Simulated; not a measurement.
**Ru: LDA, GGA and meta-GGA on one cell**

How much do pressure and electronic structure of Ru hang on the functional? The cell is held and solved under LDA, PBEsol, r²SCAN.

Computed with an electronic-structure code (DFT, scalar-relativistic, functionals as named in each step, unless a step's input says otherwise).

## (1) The starting structure

Symmetry: P6_3/mmc, No. 194, hexagonal system. Conventional cell: a = 2.706 Å, b = 2.706 Å, c = 4.282 Å, α = 90.00°, β = 90.00°, γ = 120.00°. Around Ru (site symmetry -6m2) lie 12 Ru at 2.65 to 2.71 Å.

Structure file:

```
CELL_PARAMETERS angstrom
2.70580 0.00000 0.00000
-1.35290 2.34329 0.00000
0.00000 0.00000 4.28190
ATOMIC_POSITIONS crystal
Ru 0.33333 0.66667 0.25000
Ru 0.66667 0.33333 0.75000
```

Atoms are numbered in the order of the input: Ru1, Ru2.

## (2) LDA, LAPW

Input file input.yaml:

```yaml
crystal:
  lattice:
    - [2.7057993342, 0.0, 0.0]
    - [-1.3528996671, 2.343290961, 0.0]
    - [0.0, 0.0, 4.2819]
  atoms:
    - { symbol: Ru, position: [0.3333333333, 0.6666666667, 0.25] }
    - { symbol: Ru, position: [0.6666666667, 0.3333333333, 0.75] }
kpoints:
  mp_grid: { grid: [14, 14, 8] }
  band_path:
    path:
      - [0.0, 0.0, 0.0]
      - [0.5, 0.0, 0.0]
      - [0.3333333333, 0.3333333333, 0.0]
      - [0.0, 0.0, 0.0]
      - [0.0, 0.0, 0.5]
      - [0.5, 0.0, 0.5]
      - [0.3333333333, 0.3333333333, 0.5]
      - [0.0, 0.0, 0.5]
      - [0.5, 0.0, 0.5]
    npoints: 5
scf:
  occupations: { method: fermi_dirac, width: 0.03 }
hamiltonian:
  xc: lda
  pseudopotentials: { kind: all_electron, lapw: { basis_error: 0.0005 } }
output:
  forces: true
  stress: true
  eigenvalues: true
```

Started as:

```bash
$ dft run input.yaml --threads 1 --pin off --max-ram 2048MiB --backend cpu --events-out ev --progress --plain --runs-dir out
```

Standard output, cut to the lines that bear on the results:

```text
LAPW: plane waves up to 8.885 Å⁻¹, error target 5.0e-4 eV per atom; small_component_spin mean_spin; Ru in spheres of 1.325 Å, 32 of its electrons in bands, Dirac shells []
[...]
Pseudopotentials: kind: all_electron
Pseudopotential: Ru, LAPW, valence charge 32, Koelling and Harmon's equation, gaussian nucleus
Functional definition: SPW92
[...]
Crystal: 2 atoms, lattice volume = 27.149 Å³
Basis set: ecut = 300.7749227938633 eV, 313 PW (Γ), exchange–correlation at level 2
Bands: 39, of which v1, the nominal top of the filled ones, is band 32 counted from 1 (31 counted from 0)
Symmetry: 24 space group operations
Space group: P63/mmc (ITA 194), of the structure as read, at distance tolerance 3.0e-5 Å
k-points: 120 of 1568
[...]
SCF iter   1: F=—  HF=-246351.202663 eV  |F-HF|=—  |Δ(HF+E_count)|=         —  Δρ=4.95e-2  dr2=3.24e-1  ethr=5.05e-4  ⟨swp⟩=2.5  Hψ=28789  notcnv=0
[...]
SCF iter   9: F=-246349.828531 eV  HF=-246349.828531 eV  |F-HF|=5.53e-9  |Δ(HF+E_count)|=   4.37e-8  Δρ=4.74e-6  dr2=4.77e-9  ethr=1.12e-10  ⟨swp⟩=2.1  Hψ=13603  notcnv=0
[...]
NSCF: frozen V_eff on 41 k-points
SCF converged after 9 iterations
Free energy (F): -246349.828531 eV
[...]
E sigma→0 (E₀):  -246349.825163 eV
Entropy (-TS):   -0.006735 eV (-3.367 meV/atom)
Fermi energy:    25.452524 eV
[...]
--- Forces (eV/Å), atoms counted from 1 ---
  atom   1  Ru     0.00000000     0.00000000     0.00000000
  atom   2  Ru    -0.00000000    -0.00000000     0.00000000
[...]
--- Stress (GPa, compression-positive) ---
      -11.359756       0.000000       0.000000
        0.000000     -11.359756       0.000000
        0.000000       0.000000     -13.797798
  P = ⅓ Tr σ = -12.1724 GPa (-121.724 kbar)
--- Band table (eV; the first three rows and the last of 120) ---
[...]
```

Wall time 57 s (1 thread of Arm Neoverse V1, shared host); peak memory 0.54 GiB.

Result: pressure -12.17 GPa; no gap.

## (3) LDA, PAW

Changes to input.yaml since step 2:

```diff
@@ -26,3 +26,3 @@
   xc: lda
-  pseudopotentials: { kind: all_electron, lapw: { basis_error: 0.0005 } }
+  pseudopotentials: { kind: paw }
 output:
@@ -31 +31,6 @@
   eigenvalues: true
+  efg: { contact_densities: true }
+  write_density: true
+  write_potential: true
+  elf: true
+  volumetric_format: npy
```

Started as:

```bash
$ dft run input.yaml --threads 1 --pin off --max-ram 2048MiB --backend cpu --events-out ev --progress --plain --runs-dir out
```

Standard output, cut to the lines that bear on the results:

```text
Ru: output.efg is read without spin–orbit coupling, which moves field gradients at and beside such atoms by some per cent and up to a factor of two; PAW files take it under magnetization.noncollinear and magnetization.spin_orbit
[...]
Pseudopotentials: kind: paw
Pseudopotential: Ru, paw, valence charge 16, recommended cutoff 420 eV (normal)
[... 1 set-up line as earlier in the session ...]
[...]
Crystal: 2 atoms, lattice volume = 27.149 Å³
Basis set: ecut = 420 eV, 537 PW (Γ)
Bands: 20, of which v1, the nominal top of the filled ones, is band 16 counted from 1 (15 counted from 0)
[... 2 set-up lines as earlier in the session ...]
k-points: 120 of 1568
[...]
SCF iter   1: F=—  HF=-11516.549750 eV  |F-HF|=—  |Δ(HF+E_count)|=         —  Δρ=9.99e-3  dr2=1.22e-2  ethr=1.77e-3  ⟨swp⟩=5.3  Hψ=9533  notcnv=0
[...]
  atom   2  Ru     0.00000000    -0.00000000     0.00000000
[...]
--- Stress (GPa, compression-positive) ---
      -11.476225       0.000000       0.000000
       -0.000000     -11.476225       0.000000
        0.000000       0.000000     -13.908016
  P = ⅓ Tr σ = -12.2868 GPa (-122.868 kbar)
--- PAW observables at the nuclei: V_zz in 10²¹ V/m², potentials from the cell's mean, atoms counted from 1 ---
  atom   1  Ru V_zz =    -0.978982   η = 0.0000   by run symmetry: allowed
            electrostatic potential = -6805.405248 V   contact ρ = 716489.331542 e/Å³
  atom   2  Ru V_zz =    -0.978982   η = 0.0000   by run symmetry: allowed
            electrostatic potential = -6805.405248 V   contact ρ = 716489.331542 e/Å³
--- Band table (eV; the first three rows and the last of 120) ---
  k-point 0: bands = ["-49.7795", "-49.5715", "-20.3304", "-19.3801", "-19.3801", "-19.2082", "-19.2082", "-19.1737", "15.1665", "16.9775", "20.6055", "20.6055", "20.7747", "21.2908", "21.2908", "21.8176", "21.8176", "24.4097", "24.4097", "24.4902"]
[...]
```

Wall time 5.7 s (1 thread of Arm Neoverse V1, shared host); peak memory 0.36 GiB.

Read from it: pressure -12.29 GPa; no gap; Vzz Ru1 -0.98 (η = 0.00) (10²¹ V/m²).

## (4) PBEsol, LAPW

Changes to input.yaml since step 3:

```diff
@@ -25,4 +25,4 @@
 hamiltonian:
-  xc: lda
-  pseudopotentials: { kind: paw }
+  xc: pbesol
+  pseudopotentials: { kind: all_electron, lapw: { basis_error: 0.0005 } }
 output:
@@ -31,6 +31 @@
   eigenvalues: true
-  efg: { contact_densities: true }
-  write_density: true
-  write_potential: true
-  elf: true
-  volumetric_format: npy
```

Started as:

```bash
$ dft run input.yaml --threads 1 --pin off --max-ram 2048MiB --backend cpu --events-out ev --progress --plain --runs-dir out
```

Standard output, cut to the lines that bear on the results:

```text
LAPW: plane waves up to 8.891 Å⁻¹, error target 5.0e-4 eV per atom; small_component_spin mean_spin; Ru in spheres of 1.325 Å, 32 of its electrons in bands, Dirac shells []
[...]
[... 2 set-up lines as earlier in the session ...]
Functional definition: PBEsol
[...]
Crystal: 2 atoms, lattice volume = 27.149 Å³
Basis set: ecut = 301.20948166563335 eV, 313 PW (Γ), exchange–correlation at level 2
Bands: 39, of which v1, the nominal top of the filled ones, is band 32 counted from 1 (31 counted from 0)
[... 2 set-up lines as earlier in the session ...]
k-points: 120 of 1568
[...]
SCF iter   1: F=—  HF=-246467.392687 eV  |F-HF|=—  |Δ(HF+E_count)|=         —  Δρ=5.10e-2  dr2=3.48e-1  ethr=5.42e-4  ⟨swp⟩=2.5  Hψ=28746  notcnv=0
[...]
SCF iter   8: F=-246466.024988 eV  HF=-246466.024988 eV  |F-HF|=7.38e-8  |Δ(HF+E_count)|=   3.11e-7  Δρ=1.45e-5  dr2=5.96e-8  ethr=8.79e-10  ⟨swp⟩=2.0  Hψ=13592  notcnv=0
[...]
NSCF: frozen V_eff on 41 k-points
SCF converged after 8 iterations
Free energy (F): -246466.024988 eV
[...]
E sigma→0 (E₀):  -246466.021545 eV
Entropy (-TS):   -0.006885 eV (-3.443 meV/atom)
Fermi energy:    25.610451 eV
[...]
--- Forces (eV/Å), atoms counted from 1 ---
  atom   1  Ru     0.00000000     0.00000000     0.00000000
  atom   2  Ru    -0.00000000    -0.00000000     0.00000000
[...]
--- Stress (GPa, compression-positive) ---
       -5.573462       0.000000       0.000000
        0.000000      -5.573462       0.000000
        0.000000       0.000000      -7.671210
  P = ⅓ Tr σ = -6.2727 GPa (-62.727 kbar)
--- Band table (eV; the first three rows and the last of 120) ---
[...]
```

Run time: 54 s. Hardware: 1 thread of Arm Neoverse V1, shared host; peak memory 0.53 GiB.

In short: pressure -6.27 GPa; no gap.

## (5) PBEsol, PAW

Changes to input.yaml since step 4:

```diff
@@ -26,3 +26,3 @@
   xc: pbesol
-  pseudopotentials: { kind: all_electron, lapw: { basis_error: 0.0005 } }
+  pseudopotentials: { kind: paw }
 output:
@@ -31 +31,2 @@
   eigenvalues: true
+  efg: { contact_densities: true }
```

Started as:

```bash
$ dft run input.yaml --threads 1 --pin off --max-ram 2048MiB --backend cpu --events-out ev --progress --plain --runs-dir out
```

Standard output, cut to the lines that bear on the results:

```text
Ru: output.efg is read without spin–orbit coupling, which moves field gradients at and beside such atoms by some per cent and up to a factor of two; PAW files take it under magnetization.noncollinear and magnetization.spin_orbit
[...]
[... 3 set-up lines as earlier in the session ...]
[...]
Crystal: 2 atoms, lattice volume = 27.149 Å³
Basis set: ecut = 420 eV, 537 PW (Γ), exchange–correlation on 40×40×60 points (8 copies of the dense FFT grid, shifted against one another)
Bands: 20, of which v1, the nominal top of the filled ones, is band 16 counted from 1 (15 counted from 0)
[... 2 set-up lines as earlier in the session ...]
k-points: 120 of 1568
[...]
  atom   2  Ru     0.00000000    -0.00000000     0.00000000
[...]
--- Stress (GPa, compression-positive) ---
       -5.559923      -0.000000       0.000000
        0.000000      -5.559923       0.000000
        0.000000       0.000000      -7.631876
  P = ⅓ Tr σ = -6.2506 GPa (-62.506 kbar)
--- PAW observables at the nuclei: V_zz in 10²¹ V/m², potentials from the cell's mean, atoms counted from 1 ---
  atom   1  Ru V_zz =    -0.935626   η = 0.0000   by run symmetry: allowed
            electrostatic potential = -6805.265319 V   contact ρ = 718383.735366 e/Å³
  atom   2  Ru V_zz =    -0.935626   η = 0.0000   by run symmetry: allowed
            electrostatic potential = -6805.265319 V   contact ρ = 718383.735366 e/Å³
--- Band table (eV; the first three rows and the last of 120) ---
  k-point 0: bands = ["-49.6850", "-49.4782", "-20.2008", "-19.2529", "-19.2529", "-19.0815", "-19.0815", "-19.0463", "15.3202", "17.1389", "20.7746", "20.7746", "20.9461", "21.4611", "21.4611", "21.9873", "21.9873", "24.5749", "24.5749", "24.6120"]
[...]
```

Run time: 5.5 s. Hardware: 1 thread of Arm Neoverse V1, shared host; peak memory 0.36 GiB.

Read from it: pressure -6.25 GPa; no gap; Vzz Ru1 -0.94 (η = 0.00) (10²¹ V/m²).

## (6) r²SCAN, LAPW

Changes to input.yaml since step 5:

```diff
@@ -25,4 +25,4 @@
 hamiltonian:
-  xc: pbesol
-  pseudopotentials: { kind: paw }
+  xc: r2scan
+  pseudopotentials: { kind: all_electron, lapw: { basis_error: 0.0005 } }
 output:
@@ -31,2 +31 @@
   eigenvalues: true
-  efg: { contact_densities: true }
```

Started as:

```bash
$ dft run input.yaml --threads 1 --pin off --max-ram 2048MiB --backend cpu --events-out ev --progress --plain --runs-dir out
```

Standard output, cut to the lines that bear on the results:

```text
LAPW: plane waves up to 8.893 Å⁻¹, error target 5.0e-4 eV per atom; small_component_spin mean_spin; Ru in spheres of 1.325 Å, 32 of its electrons in bands, Dirac shells []
[...]
[... 2 set-up lines as earlier in the session ...]
Functional definition: r2SCAN
[...]
Crystal: 2 atoms, lattice volume = 27.149 Å³
Basis set: ecut = 301.3439599942253 eV, 313 PW (Γ), exchange–correlation at level 3
Bands: 39, of which v1, the nominal top of the filled ones, is band 32 counted from 1 (31 counted from 0)
[... 2 set-up lines as earlier in the session ...]
k-points: 120 of 1568
[...]
SCF iter   1: F=—  HF=-246626.809173 eV  |F-HF|=—  |Δ(HF+E_count)|=         —  Δρ=4.45e-2  dr2=2.65e-1  dr2_τ=1.33e0  ethr=4.13e-4  ⟨swp⟩=2.6  Hψ=28935  notcnv=0
[...]
the basis was enlarged: its passes take 6.5 MiB over the memory plan, 1 of 1 planned eigensolver slots
[...]
SCF iter   8: F=-246625.904007 eV  HF=-246625.904007 eV  |F-HF|=2.91e-8  |Δ(HF+E_count)|=   5.89e-7  Δρ=1.90e-5  dr2=7.94e-8  dr2_τ=2.17e-9  ethr=1.67e-9  ⟨swp⟩=3.0  Hψ=14204  notcnv=0
[...]
NSCF: frozen V_eff on 41 k-points
SCF converged after 8 iterations
Free energy (F): -246625.904007 eV
[...]
E sigma→0 (E₀):  -246625.900754 eV
Entropy (-TS):   -0.006507 eV (-3.253 meV/atom)
Fermi energy:    25.614093 eV
[...]
--- Forces (eV/Å), atoms counted from 1 ---
  atom   1  Ru    -0.00000000     0.00000000     0.00000000
  atom   2  Ru     0.00000000    -0.00000000     0.00000000
[...]
--- Stress (GPa, compression-positive) ---
       -1.107236       0.000000       0.000000
        0.000000      -1.107236       0.000000
        0.000000       0.000000      -3.623449
  P = ⅓ Tr σ = -1.9460 GPa (-19.460 kbar)
--- Band table (eV; the first three rows and the last of 120) ---
[...]
```

Run time: 63 s. Hardware: 1 thread of Arm Neoverse V1, shared host; peak memory 0.63 GiB.

This run gives: pressure -1.95 GPa; no gap.

## (7) r²SCAN, PAW

Changes to input.yaml since step 6:

```diff
@@ -26,3 +26,3 @@
   xc: r2scan
-  pseudopotentials: { kind: all_electron, lapw: { basis_error: 0.0005 } }
+  pseudopotentials: { kind: paw }
 output:
@@ -31 +31,6 @@
   eigenvalues: true
+  efg: { contact_densities: true }
+  write_density: true
+  write_potential: true
+  elf: true
+  volumetric_format: npy
```

Started as:

```bash
$ dft run input.yaml --threads 1 --pin off --max-ram 2048MiB --backend cpu --events-out ev --progress --plain --runs-dir out
```

Standard output, cut to the lines that bear on the results:

```text
Ru: output.efg is read without spin–orbit coupling, which moves field gradients at and beside such atoms by some per cent and up to a factor of two; PAW files take it under magnetization.noncollinear and magnetization.spin_orbit
[...]
[... 1 set-up line as earlier in the session ...]
Pseudopotential: Ru, paw, valence charge 16, recommended cutoff 500 eV (meta_gga)
[... 1 set-up line as earlier in the session ...]
[...]
Crystal: 2 atoms, lattice volume = 27.149 Å³
Basis set: ecut = 500 eV, 687 PW (Γ), exchange–correlation on 80×80×128 points (64 copies of the dense FFT grid, shifted against one another)
Bands: 20, of which v1, the nominal top of the filled ones, is band 16 counted from 1 (15 counted from 0)
[... 2 set-up lines as earlier in the session ...]
k-points: 120 of 1568
[...]
  atom   2  Ru    -0.00000000    -0.00000000     0.00000000
[...]
--- Stress (GPa, compression-positive) ---
       -1.190147       0.000000       0.000000
        0.000000      -1.190147       0.000000
        0.000000       0.000000      -3.703208
  P = ⅓ Tr σ = -2.0278 GPa (-20.278 kbar)
--- PAW observables at the nuclei: V_zz in 10²¹ V/m², potentials from the cell's mean, atoms counted from 1 ---
  atom   1  Ru V_zz =    -0.823150   η = 0.0000   by run symmetry: allowed
            electrostatic potential = -6804.991474 V   contact ρ = 719000.638321 e/Å³
  atom   2  Ru V_zz =    -0.823150   η = 0.0000   by run symmetry: allowed
            electrostatic potential = -6804.991474 V   contact ρ = 719000.638321 e/Å³
--- Band table (eV; the first three rows and the last of 120) ---
  k-point 0: bands = ["-51.9442", "-51.7204", "-21.6823", "-20.6763", "-20.6763", "-20.4943", "-20.4943", "-20.4544", "15.0692", "16.9184", "20.6985", "20.6985", "20.8744", "21.3989", "21.3989", "21.9304", "21.9304", "24.6235", "24.6235", "24.7433"]
[...]
```

Wall time 13 s (1 thread of Arm Neoverse V1, shared host); peak memory 0.4 GiB.

Read from it: pressure -2.03 GPa; no gap; Vzz Ru1 -0.82 (η = 0.00) (10²¹ V/m²).

## (8) Functionals side by side

| run | pressure (GPa) | Vzz Ru1 (10²¹ V/m²) | SCF cycles, by the record's count | time |
| --- | --- | --- | --- | --- |
| LDA, LAPW | -12.17 | – | 9 | 57 s |
| LDA, PAW | -12.29 | -0.98 | 6 | 5.7 s |
| PBEsol, LAPW | -6.27 | – | 8 | 54 s |
| PBEsol, PAW | -6.25 | -0.94 | 6 | 5.5 s |
| r²SCAN, LAPW | -1.95 | – | 8 | 63 s |
| r²SCAN, PAW | -2.03 | -0.82 | 6 | 13 s |

## (9) Summary of results

| quantity | value |
| --- | --- |
| pressure, LDA (LAPW) | -12.17 GPa |
| pressure, PBEsol (LAPW) | -6.27 GPa |
| pressure, r²SCAN (LAPW) | -1.95 GPa |

What this shows: LAPW pressures run LDA (-12.2 GPa) < PBEsol (-6.3 GPa) < r²SCAN (-1.9 GPa); a lower pressure means a smaller equilibrium volume. Over the pairs set side by side here (LDA, PBEsol, r²SCAN), PAW stays within 0.12 GPa of LAPW.
